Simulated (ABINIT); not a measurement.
# LaSe (Fm-3m) in ABINIT: further runs

The runs below take LaSe through band structure, with BP86, RPBE.

All numbers are computed with ABINIT 10.8.3 (patched build); they aren't measurements. Logs are shortened: lines on timing, memory, paths and dates and some standing lists are left out, and cuts for length are marked. The log counts tension as positive stress, the text compression.

### 1 Starting point

It takes space group Fm-3m (No. 225, cubic). Conventional cell: a = 6.060 Å, b = 6.060 Å, c = 6.060 Å, α = 90.00°, β = 90.00°, γ = 90.00°. Around La (site symmetry m-3m) lie 6 Se at 3.03 Å. Se (site symmetry m-3m) is surrounded by 6 La at 3.03 Å.

### 2 Band structure, BP86

File run.abi:

```
# Datasets: ground state, then fixed potential
ndtset 2

# Pseudopotentials
pp_dirpath "./"
pseudos "La.GGA_PBE-JTH.xml, Se.GGA_PBE-JTH.xml"

# Structure
acell 8.0976032333 8.0976032333 8.0976032333
rprim
     0.0000000000     0.7071067812     0.7071067812
     0.7071067812     0.0000000000     0.7071067812
     0.7071067812     0.7071067812     0.0000000000
ntypat 2
znucl 57 34
natom 2
typat 1 2
xred
     0.0000000000     0.0000000000     0.0000000000
     0.5000000000     0.5000000000     0.5000000000

# Plane-wave basis
ecut 25.0
pawecutdg 47.0

# Exchange and correlation
ixc -106132

# Bands and occupations
occopt 3
tsmear 0.05 eV

# SCF cycle
nstep 100

# Output
iomode 3
prtwf 0
prteig 0
prtebands 0
enunit 1
prtden1 1
prtvha1 1
prtvclmb1 1
prtpot1 1

# Dataset 1
kptopt1 1
ngkpt1 8 8 8
nshiftk1 1
shiftk1 0.0 0.0 0.0
nband1 16
tolvrs1 1.0e-9

# Dataset 2: bands along G-X-W-K-G-L-U-W-L-K
iscf2 -2
getden2 1
nband2 20
nbdbuf2 2
tolwfr2 1.0e-12
kptopt2 -9
ndivsm2 5
prteig2 1
kptbounds2
     0.0000000000     0.0000000000     0.0000000000
     0.5000000000     0.0000000000     0.5000000000
     0.5000000000     0.2500000000     0.7500000000
     0.3750000000     0.3750000000     0.7500000000
     0.0000000000     0.0000000000     0.0000000000
     0.5000000000     0.5000000000     0.5000000000
     0.6250000000     0.2500000000     0.6250000000
     0.5000000000     0.2500000000     0.7500000000
     0.5000000000     0.5000000000     0.5000000000
     0.3750000000     0.3750000000     0.7500000000
```

Potentials or basis: JTH PAW PBE v2.0.

On the command line:

```console
> abinit run.abi > log 2>&1
```

run.abo:

```text
.Version 10.8.3 of ABINIT
 DATASET    1 : space group Fm -3 m (#225); Bravais cF (face-center cubic)
================================================================================
 Values of the parameters that define the memory need for DATASET  1.
     intxc =       0    ionmov =       0      iscf =      17    lmnmax =      32
     lnmax =       8     mgfft =      40  mpssoang =       4    mqgrid =    3001
     natom =       2  nloc_mem =       2    nspden =       1   nspinor =       1
    nsppol =       1      nsym =      48    n1xccc =       1    ntypat =       2
    occopt =       3   xclevel =       2
       mpw =        2250          nfft =       64000          nkpt =          29
 PAW method is used; the additional fine FFT grid is defined by:
   mgfftf=        50    nfftf =    125000
================================================================================
================================================================================

 DATASET    2 : space group Fm -3 m (#225); Bravais cF (face-center cubic)
================================================================================
 Values of the parameters that define the memory need for DATASET  2.
     intxc =       0    ionmov =       0      iscf =      -2    lmnmax =      32
     lnmax =       8     mgfft =      40  mpssoang =       4    mqgrid =    3001
     natom =       2  nloc_mem =       2    nspden =       1   nspinor =       1
    nsppol =       1      nsym =      48    n1xccc =       1    ntypat =       2
    occopt =       3   xclevel =       2
       mpw =        2256          nfft =       64000          nkpt =          87
 PAW method is used; the additional fine FFT grid is defined by:
   mgfftf=        50    nfftf =    125000
================================================================================
================================================================================

--------------------------------------------------------------------------------
------------- Echo of variables that govern the present computation ------------
--------------------------------------------------------------------------------
 -outvars: echo values of preprocessed input variables --------
            acell      8.0976032333E+00  8.0976032333E+00  8.0976032333E+00 Bohr
              amu      1.38905500E+02  7.89600000E+01
             ecut      2.50000000E+01 Hartree
           enunit           1
           getden1          0
           getden2          1
             iscf1         17
             iscf2         -2
                       outvar_i_n : Printing only first  50 k-points.
              ixc     -106132
           jdtset        1    2
                       outvar_i_n : Printing only first  50 k-points.
           kptopt1          1
           kptopt2         -9
         kptrlatt        8    0    0      0    8    0      0    0    8
[... 1002 lines left out ...]
 Integrated electronic density in atomic spheres:
 ------------------------------------------------
 Atom  Sphere_radius  Integrated_density
    1        2.51647          7.93944570
    2        2.21132          4.03390288

================================================================================

 ----iterations are completed or convergence reached----

 Mean square residual over all n,k,spin=   54.428E-14; max=  99.902E-14
 reduced coordinates (array xred) for    2 atoms
       0.000000000000      0.000000000000      0.000000000000
       0.500000000000      0.500000000000      0.500000000000

 cartesian coordinates (angstrom) at end:
    1      0.00000000000000     0.00000000000000     0.00000000000000
    2      3.02999999800653     3.02999999800653     3.02999999800653
 length scales=  8.097603233300  8.097603233300  8.097603233300 bohr
              =  4.285067091090  4.285067091090  4.285067091090 angstroms
 Eigenvalues (   eV  ) for nkpt=  87  k points:
 kpt#   1, nband= 20, wtk=  1.00000, kpt=  0.0000  0.0000  0.0000 (reduced coord)
 -28.99063  -12.55342  -12.55342  -12.55342   -9.83728    1.38929    1.38929    1.38929
   4.45731    4.45731    4.45731    5.34002    5.34002    5.53344    5.55208    6.13801
   6.13801    6.13801    6.58441    6.58441
 kpt#   2, nband= 20, wtk=  1.00000, kpt=  0.0357  0.0000  0.0357 (reduced coord)
 -28.98980  -12.57213  -12.55598  -12.55598   -9.80983    1.26318    1.37592    1.37592
   4.40943    4.50354    4.50354    5.34777    5.39553    5.57847    5.62791    6.14004
   6.14147    6.14147    6.58954    6.58954
 kpt#   3, nband= 20, wtk=  1.00000, kpt=  0.0714  0.0000  0.0714 (reduced coord)
 -28.98736  -12.62390  -12.56351  -12.56351   -9.73386    0.94863    1.33971    1.33971
   4.28179    4.63538    4.63538    5.37059    5.45144    5.64372    5.89946    6.14626
   6.15212    6.15212    6.60634    6.60634
 kpt#   4, nband= 20, wtk=  1.00000, kpt=  0.1071  0.0000  0.1071 (reduced coord)
 -28.98343  -12.69801  -12.57564  -12.57564   -9.62607    0.56130    1.29025    1.29025
   4.10489    4.83374    4.83374    5.40720    5.49836    5.72309    6.13396    6.15703
   6.17069    6.17069    6.63974    6.63974
 kpt#   5, nband= 20, wtk=  1.00000, kpt=  0.1429  0.0000  0.1429 (reduced coord)
[... 317 lines left out ...]
   4.65074    5.54536    5.69658    5.88848    5.95526    6.07664    6.10387    6.47849
   7.23138    7.36650    8.35216    9.50570
 kpt#  85, nband= 20, wtk=  1.00000, kpt=  0.4028  0.4028  0.6944 (reduced coord)
 -28.92904  -13.19083  -12.87815  -12.66838   -9.08237   -0.32092    0.31238    0.48337
   4.39955    5.57754    5.70951    5.88547    5.95223    6.07525    6.10325    6.43914
   7.34878    7.45151    8.14344    9.20028
 kpt#  86, nband= 20, wtk=  1.00000, kpt=  0.3889  0.3889  0.7222 (reduced coord)
 -28.92745  -13.11361  -12.93460  -12.68315   -9.17763   -0.13739    0.41756    0.55723
   4.14932    5.61889    5.72757    5.88957    5.94998    6.07424    6.10573    6.41335
   7.49558    7.54840    7.99151    8.88110
 kpt#  87, nband= 20, wtk=  1.00000, kpt=  0.3750  0.3750  0.7500 (reduced coord)
 -28.92654  -13.04710  -12.97563  -12.69593   -9.25702    0.03202    0.52246    0.58591
   3.91201    5.66382    5.74874    5.89783    5.94734    6.07353    6.11121    6.39694
   7.62699    7.65370    7.96352    8.55326

== END DATASET(S) ==============================================================
================================================================================

 -outvars: echo values of variables after computation  --------
            acell      8.0976032333E+00  8.0976032333E+00  8.0976032333E+00 Bohr
           etotal1    -4.1788966021E+01
            fcart1    -0.0000000000E+00 -0.0000000000E+00 -0.0000000000E+00
                      -0.0000000000E+00 -0.0000000000E+00 -0.0000000000E+00
            rprim      0.0000000000E+00  7.0710678120E-01  7.0710678120E-01
                       7.0710678120E-01  0.0000000000E+00  7.0710678120E-01
                       7.0710678120E-01  7.0710678120E-01  0.0000000000E+00
           strten1    -7.8097128753E-05 -7.8097128753E-05 -7.8097128753E-05
                       0.0000000000E+00  0.0000000000E+00  0.0000000000E+00
           xangst      0.0000000000E+00  0.0000000000E+00  0.0000000000E+00
                       3.0299999980E+00  3.0299999980E+00  3.0299999980E+00
             xred      0.0000000000E+00  0.0000000000E+00  0.0000000000E+00
                       5.0000000000E-01  5.0000000000E-01  5.0000000000E-01
 Calculation completed.
```

Wall time 2.3 min (1 thread of Arm Neoverse V1, shared host); peak memory 0.18 GiB.

What came out:

| Property | Result |
| --- | --- |
| Free energy | -1137.1357 eV |
| Pressure | 2.3 GPa |
| Band gap on the k mesh | none (metal or under the smearing width) |
| Valence electrons inside the program's atomic spheres | La 7.94; Se 4.03 |

Levels at the corners of the path, in eV from the Fermi level:
```
point  band 5  band 6  band 7  band 8  band 9  band 10  band 11  band 12
    Γ  -14.19   -2.96   -2.96   -2.96    0.11     0.11     0.11     0.99
    X  -14.03   -3.72   -3.14   -3.14   -1.75     1.49     1.49     1.59
    W  -13.58   -4.52   -3.71   -3.71    0.47     0.47     1.54     1.54
    K  -13.61   -4.32   -3.83   -3.77   -0.44     1.31     1.40     1.55
    Γ  -14.19   -2.96   -2.96   -2.96    0.11     0.11     0.11     0.99
    L  -12.88   -5.62   -4.49   -4.49    0.99     1.34     1.34     1.63
    U  -13.61   -4.32   -3.83   -3.77   -0.44     1.31     1.40     1.55
    W  -13.58   -4.52   -3.71   -3.71    0.47     0.47     1.54     1.54
    L  -12.88   -5.62   -4.49   -4.49    0.99     1.34     1.34     1.63
    K  -13.61   -4.32   -3.83   -3.77   -0.44     1.31     1.40     1.55
```

Caveat: the PAW data sets were made with another functional, which shifts forces and pressure a little; spin-orbit coupling is left out, which moves the levels of the heavy elements.

### 3 Band structure, RPBE

Edit run.abi of step 2 so:

```diff
@@ -8,3 +8,3 @@
 # Structure
-acell 8.0976032333 8.0976032333 8.0976032333
+acell 4.285067094 4.285067094 4.285067094 Angstrom
 rprim
@@ -26,3 +26,3 @@
 # Exchange and correlation
-ixc -106132
+ixc 15
 
@@ -42,5 +42,2 @@
 prtden1 1
-prtvha1 1
-prtvclmb1 1
-prtpot1 1
 
@@ -61,4 +58,5 @@
 kptopt2 -9
-ndivsm2 5
+ndivsm2 6
 prteig2 1
+prtvol2 -3
 kptbounds2
```

Potentials or basis: JTH PAW PBE v2.0.

On the command line:

```console
> abinit run.abi > log 2>&1
```

Run time: 2.5 min. Hardware: 1 thread of Arm Neoverse V1, shared host; peak memory 0.2 GiB.

Results (log left out):

```yaml
Free_energy: -1132.6222 eV
Pressure: 3.6 GPa
Band_gap_on_the_k_mesh: none (metal or under the smearing width)
Valence_electrons_inside_the_program's_atomic_spheres: La 7.94; Se 4.02
```

Levels at the corners of the path, in eV from the Fermi level:
```csv
point,band 6,band 7,band 8,band 9,band 10,band 11
Γ,-2.97,-2.97,-2.97,0.13,0.13,0.13
X,-3.76,-3.15,-3.15,-1.76,1.51,1.51
W,-4.52,-3.74,-3.74,0.48,0.48,1.56
K,-4.33,-3.84,-3.79,-0.44,1.33,1.42
Γ,-2.97,-2.97,-2.97,0.13,0.13,0.13
L,-5.64,-4.50,-4.50,0.99,1.36,1.36
U,-4.33,-3.84,-3.79,-0.44,1.33,1.42
W,-4.52,-3.74,-3.74,0.48,0.48,1.56
L,-5.64,-4.50,-4.50,0.99,1.36,1.36
K,-4.33,-3.84,-3.79,-0.44,1.33,1.42
```

Caveat: the PAW data sets were made with another functional, which shifts forces and pressure a little; spin-orbit coupling is left out, which moves the levels of the heavy elements.
